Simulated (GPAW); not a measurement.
The system is Cu.

```xyz
1
Lattice="-1.4428 1.4428 1.3761 1.4428 -1.4428 1.3761 1.4428 1.4428 -1.3761" Properties=species:S:1:pos:R:3 pbc="T T T"
Cu    0.0000    0.0000    0.0000
```

This isn't the form of Cu at room conditions, which is fcc.

| Property | Result |
| --- | --- |
| Program | GPAW 26.7.0 |
| Task | relaxation of cell and atoms |
| Functional | PBEsol |
| Dispersion | D3(BJ)+ATM |
| Potentials or basis | PAW data sets generated in the run's folder for this functional |
| Cutoff | 600 eV |
| Basis | pw |
| k mesh | 13 × 13 × 13 |
| Occupations | fermi-dirac, width 0.05 eV |
| Spin | no spin polarisation |

At the start: pressure -4.9 GPa; volume 11.46 Å³/atom.

Task: How do energy, volume and symmetry change on relaxing?

Result: Over 3 steps the energy falls by 4.7 meV/atom and the volume is 11.12 Å³/atom (-2.9 %); space group I4/mmm (No. 139, to 0.05 Å).

The path:
| step | energy change (eV) | largest force (eV/Å) | pressure (GPa) | volume (Å³) |
| --- | --- | --- | --- | --- |
| 1 | 0.0000 | 0.0000 | -4.87 | 11.46 |
| 2 | -0.0037 | 0.0000 | -2.46 | 11.29 |
| 3 | -0.0047 | 0.0000 | 0.12 | 11.12 |

Final structure:
```cif
data_structure
_symmetry_space_group_name_H-M 'P 1'
_symmetry_Int_Tables_number 1
_cell_length_a 2.4369
_cell_length_b 2.4369
_cell_length_c 2.4369
_cell_angle_alpha 108.224
_cell_angle_beta 108.224
_cell_angle_gamma 111.995
_cell_volume 11.12
loop_
_atom_site_label
_atom_site_type_symbol
_atom_site_fract_x
_atom_site_fract_y
_atom_site_fract_z
_atom_site_occupancy
Cu1 Cu 0.00000 0.00000 0.00000 1
```

Caveat: with this Cu data set, volumes or pressures lay over 1.5 % or 2 GPa off other programs in two to four cells of ten; the real-space grid changes only in steps as the cell moves; pairwise dispersion overbinds metals, which lowers pressure and volume.

Run time: the GPAW run behind this took 82 s on one thread of Intel Xeon Platinum 8259CL (Skylake/Cascade Lake). The host was shared with other jobs, which can slow a run.
